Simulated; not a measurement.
Input and command of a calculation (plane waves; scalar-relativistic PAW potentials unless the input names others):

```yaml
crystal:
  lattice:
    - [-4.0085388377, 0.0, 0.0]
    - [-2.0042694188, -3.4714964655, 0.0]
    - [-0.8017077675, 0.0, 19.6329262659]
  atoms:
    - { symbol: Al, position: [0.4791856575, 0.6666666667, 0.9374050459] }
    - { symbol: Al, position: [0.8791856575, 1.0, 0.6040717125] }
    - { symbol: Al, position: [0.2791856575, 0.3333333333, 0.2707383792] }
    - { symbol: Ga, position: [0.5791131957, 0.6666666667, 0.4377673549] }
    - { symbol: Ga, position: [0.9791131957, 1.0, 0.1044340216] }
    - { symbol: Ga, position: [0.1791131957, 0.3333333333, 0.7711006882] }
    - { symbol: As, position: [0.6541398199, 0.6666666667, 0.0626342341] }
    - { symbol: As, position: [0.8541398199, 0.0, 0.7293009007] }
    - { symbol: As, position: [0.2541398199, 0.3333333333, 0.3959675674] }
    - { symbol: As, position: [0.554121127, 0.6666666667, 0.5627276985] }
    - { symbol: As, position: [0.954121127, 0.0, 0.2293943651] }
    - { symbol: As, position: [0.154121127, 0.3333333333, 0.8960610318] }
  symmetry: { detect: false }
basis:
  ecutwfc: "200 eV"
kpoints:
  mp_grid: { grid: [8, 8, 2] }
hamiltonian:
  xc: pbesol
scf:
  occupations: { method: gaussian, width: 0.05 }
output:
  forces: true
  eigenvalues: true
  stress: true
```

```bash
dft run input.yaml --threads 2 --pin off --max-ram 5120MiB --backend cpu --events-out ev --progress --plain --runs-dir out
```

Abridged log:
```
Warning: basis.ecutwfc = 200 eV is below the records' recommended 420 eV, and the density's cutoff is lower with it unless basis.ecutrho_ratio is high enough to keep the records' density cutoff: compare with a run at a higher cutoff
Basis set: ecut = 200 eV, 1761 PW (Γ), exchange–correlation on 40×40×192 points (8 copies of the dense FFT grid, shifted against one another)
Bands: 83, of which v1, the nominal top of the filled ones, is band 69 counted from 1 (68 counted from 0)
Symmetry: 1 space group operations
k-points: 68 of 128 (time reversal used)
SCF iter   1: F=—  HF=-41645.303346 eV  |F-HF|=—  |Δ(HF+E_count)|=         —  Δρ=3.60e-2  dr2=1.59e0  ethr=1.77e-3  ⟨swp⟩=6.2  Hψ=19606  notcnv=0  defer=34
SCF iter   2: F=—  HF=-41633.094722 eV  |F-HF|=—  |Δ(HF+E_count)|=    1.22e1  Δρ=1.10e-2  dr2=3.79e-1  ethr=1.15e-3  ⟨swp⟩=3.0  Hψ=14176  notcnv=0  defer=462
SCF iter   3: F=—  HF=-41632.380801 eV  |F-HF|=—  |Δ(HF+E_count)|=   7.14e-1  Δρ=8.38e-3  dr2=1.50e-1  ethr=2.74e-4  ⟨swp⟩=2.1  Hψ=10382  notcnv=0  defer=258
automatic band count: iteration 3 solves 80 bands in place of 83: the levels show a gap, and the empty bands left out lie too high to hold charge; the band table lists the bands solved (type scf.n_extra_bands for more)
SCF iter   4: F=—  HF=-41632.308524 eV  |F-HF|=—  |Δ(HF+E_count)|=   7.23e-2  Δρ=1.66e-3  dr2=7.90e-3  ethr=1.09e-4  ⟨swp⟩=2.0  Hψ=7226  notcnv=0  defer=258
SCF iter   5: F=—  HF=-41632.304466 eV  |F-HF|=—  |Δ(HF+E_count)|=   4.06e-3  Δρ=4.18e-4  dr2=4.61e-4  ethr=5.72e-6  ⟨swp⟩=2.0  Hψ=8153  notcnv=0  defer=258
SCF iter   6: F=—  HF=-41632.304474 eV  |F-HF|=—  |Δ(HF+E_count)|=   7.77e-6  Δρ=1.25e-4  dr2=3.23e-4  ethr=3.34e-7  ⟨swp⟩=2.0  Hψ=7851  notcnv=0  defer=258
SCF iter   7: F=—  HF=-41632.304444 eV  |F-HF|=—  |Δ(HF+E_count)|=   2.94e-5  Δρ=6.19e-5  dr2=1.76e-5  ethr=2.34e-7  ⟨swp⟩=1.9  Hψ=5883  notcnv=0  defer=257
SCF iter   8: F=—  HF=-41632.304819 eV  |F-HF|=—  |Δ(HF+E_count)|=   3.74e-4  Δρ=1.56e-5  dr2=7.11e-7  ethr=1.27e-8  ⟨swp⟩=2.0  Hψ=6790  notcnv=0  defer=257
SCF iter   9: F=-41632.304819 eV  HF=-41632.304819 eV  |F-HF|=3.62e-9  |Δ(HF+E_count)|=   1.82e-7  Δρ=3.89e-6  dr2=7.31e-8  ethr=7.25e-11  ⟨swp⟩=9.8  Hψ=19862  notcnv=0
SCF 1 converged in 9 iterations: F = -41632.304819 eV  dr2 = 7.31e-8
SCF converged after 9 iterations
Free energy (F): -41632.304819 eV
Harris-Foulkes:  -41632.304819 eV  (|F-HF|=3.62e-9)
Internal energy: -41632.304819 eV  (E = F + TS)
E sigma→0 (E₀):  -41632.304819 eV
Fermi energy:    7.326968 eV
--- Forces (eV/Å), atoms counted from 1 ---
  atom   1  Al    -0.52286565    -0.02775922     0.47121531
  atom   2  Al    -0.01663395     0.00326165    -0.05892952
  atom   3  Al    -0.02935608    -0.00097632    -0.04868168
  atom   4  Ga    -0.01031831     0.00277265     0.00676712
  atom   5  Ga    -0.16560762    -0.07132198     0.16580266
  atom   6  Ga    -0.06930459     0.02818431    -0.00441583
  atom   7  As     0.65132222     0.00352108    -0.45869151
  atom   8  As    -0.01344206     0.00474180     0.20548131
  atom   9  As     0.02013539    -0.00031508     0.20146361
  atom  10  As     0.00616647    -0.00214752    -0.15003233
  atom  11  As     0.11865425    -0.00301952    -0.13289520
  atom  12  As     0.03121941     0.06307697    -0.19741645
--- Stress (GPa, compression-positive) ---
        0.121294      -0.102185       1.273275
       -0.102186       0.553837      -0.278665
        1.273274      -0.278660      -0.502137
  P = ⅓ Tr σ = 0.0577 GPa (0.577 kbar)
```

Apart from outputs and empty bands, the input differs from a reference run on usual settings in basis.ecutwfc: 420 → "200 eV"; crystal.symmetry: not typed → {"detect": false}. The reference, at the same geometry (not necessarily relaxed), gave pressure -0.23 GPa, largest force 0.858 eV/Å, gap on the mesh 0.57 eV. This run converged in 9 SCF iterations (reference: 8) with an energy at zero smearing 4.4 eV/atom above the reference's, pressure 0.06 GPa, largest force 0.797 eV/Å, gap on the mesh 0.37 eV. Its cutoff is looser than usual, and the result moved.

It took 12 s on 2 threads of Intel(R) Xeon(R) 6975P-C (Granite Rapids), on a shared host, peak memory 0.68 GiB.